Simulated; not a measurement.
Superlattices of relaxed bulk CdTe (F-43m, 36.22 Å³/atom, gap on the mesh 0.59 eV) and MgTe in the same structure; m/n counts planes of the exchanged element, first for CdTe. Cell and atoms are relaxed, and the formation energy counts from both relaxed end members.

Level of theory: DFT PBE, scalar-relativistic, plane waves, PAW.

Cutoff 420 eV; k points 8×6×4 on the computed 12-atom cell (Γ-centred); Gaussian smearing, width 0.01 eV; no spin polarisation.

Start (5/1 along [110]):

```yaml
crystal:
  lattice:
    - [-4.66660, 0.00000, 0.00000]
    - [0.00000, 6.59957, 0.00000]
    - [0.00000, 0.00000, -13.99980]
  atoms:
    - { symbol: Cd, position: [0.00000, 0.00000, 0.00000] }
    - { symbol: Te, position: [0.00000, 0.75000, 0.83333] }
    - { symbol: Cd, position: [0.50000, 0.50000, 0.83333] }
    - { symbol: Te, position: [0.50000, 0.25000, 0.66667] }
    - { symbol: Cd, position: [0.00000, 0.00000, 0.66667] }
    - { symbol: Te, position: [0.00000, 0.75000, 0.50000] }
    - { symbol: Cd, position: [0.50000, 0.50000, 0.50000] }
    - { symbol: Te, position: [0.50000, 0.25000, 0.33333] }
    - { symbol: Cd, position: [0.00000, 0.00000, 0.33333] }
    - { symbol: Te, position: [0.00000, 0.75000, 0.16667] }
    - { symbol: Mg, position: [0.50000, 0.50000, 0.16667] }
    - { symbol: Te, position: [0.50000, 0.25000, 0.00000] }
```

What does the relaxation give?

The free energy falls by 1 meV/atom.

| Property | Result |
| --- | --- |
| formation energy (meV/atom) | 1.4 |
| volume (Å³/atom) | 35.94 |
| gap on the mesh (eV) | 0.82 |

Relaxed structure:
```yaml
crystal:
  lattice:
    - [-4.67089, 0.00000, 0.00000]
    - [0.00000, 6.59699, 0.00000]
    - [0.00000, 0.00000, -13.99770]
  atoms:
    - { symbol: Cd, position: [0.00000, 0.99984, 0.00163] }
    - { symbol: Te, position: [0.00000, 0.75094, 0.83400] }
    - { symbol: Cd, position: [0.50000, 0.49971, 0.83450] }
    - { symbol: Te, position: [0.50000, 0.25137, 0.66667] }
    - { symbol: Cd, position: [0.00000, 0.00058, 0.66667] }
    - { symbol: Te, position: [0.00000, 0.75094, 0.49933] }
    - { symbol: Cd, position: [0.50000, 0.49971, 0.49883] }
    - { symbol: Te, position: [0.50000, 0.25186, 0.33061] }
    - { symbol: Cd, position: [0.00000, 0.99984, 0.33170] }
    - { symbol: Te, position: [0.00000, 0.74210, 0.16667] }
    - { symbol: Mg, position: [0.50000, 0.50126, 0.16667] }
    - { symbol: Te, position: [0.50000, 0.25186, 0.00272] }
```

Spin-orbit coupling is left out, which matters for the bands of heavy elements.

It took 20 min on 2 threads of Intel(R) Xeon(R) Processor @ 2.50GHz (Skylake/Cascade Lake) (shared host), peak memory 2.3 GiB.